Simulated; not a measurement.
Set up this calculation, as the native input.

```yaml
Task: single point
Functional: PBE
Potentials_or_basis: built-in PAW
Cutoff: "420 eV (not typed: the program's choice for these potentials)"
k_mesh: 6 × 6 × 6
Occupations: fermi-dirac, width 0.05 eV
Spin: collinear spin, ferromagnetic start
Starting_moments: "[0.0, 0.2666666667, 0.2666666667, 0.2666666667] μB"
Fixed_moment: 0.8 μB
```

The system is Ni3Ge.

```xyz
4
Lattice="3.5303 0.0000 0.0000 0.0000 3.5303 0.0000 0.0000 0.0000 3.5303" Properties=species:S:1:pos:R:3 pbc="T T T"
Ge    0.0000    0.0000    0.0000
Ni    1.7652    1.7652    0.0000
Ni    0.0000    1.7652    1.7652
Ni    1.7652    0.0000    1.7652
```

The cell comes from a database or a generator and needn't be the stable form of this composition.

One way to write it, as run:

input.yaml

```yaml
crystal:
  lattice:
    - [3.5303341067, 0.0, 0.0]
    - [0.0, 3.5303341067, 0.0]
    - [0.0, 0.0, 3.5303341067]
  atoms:
    - { symbol: Ge, position: [0.0, 0.0, 0.0] }
    - { symbol: Ni, position: [0.5, 0.5, 0.0], spin: 0.2666666667 }
    - { symbol: Ni, position: [0.0, 0.5, 0.5], spin: 0.2666666667 }
    - { symbol: Ni, position: [0.5, 0.0, 0.5], spin: 0.2666666667 }
hamiltonian:
  xc: pbe
  pseudopotentials: { kind: paw }
magnetization:
  spin_polarized: true
  initial_magnetization: 0.8
  spin_locking: { lock_magnetization: hard }
kpoints:
  mp_grid: { grid: [6, 6, 6] }
scf:
  occupations: { method: fermi_dirac, width: 0.05 }
  lower_state_search: "off"
output:
  forces: true
  stress: true
  eigenvalues: true
```

Potentials or basis: built-in PAW.

The run is started by

```bash
$ dft run input.yaml --threads 2 --pin off --max-ram 5632MiB --backend cpu --events-out ev --progress --plain --runs-dir out
```

Results of the run:

| Quantity | Value |
| --- | --- |
| Pressure | 9.3 GPa |
| Net moment | 0.80 μB per cell |
| Absolute moment | 0.89 μB per cell |
| Site moments | Ge +0.00; Ni +0.28 μB |

Caveat: the total moment is fixed, so each spin has its own Fermi level; the thresholds are loose for stress.

Wall time 2.9 s on 2 threads of Arm Neoverse V1 (shared host), peak memory 0.34 GiB.
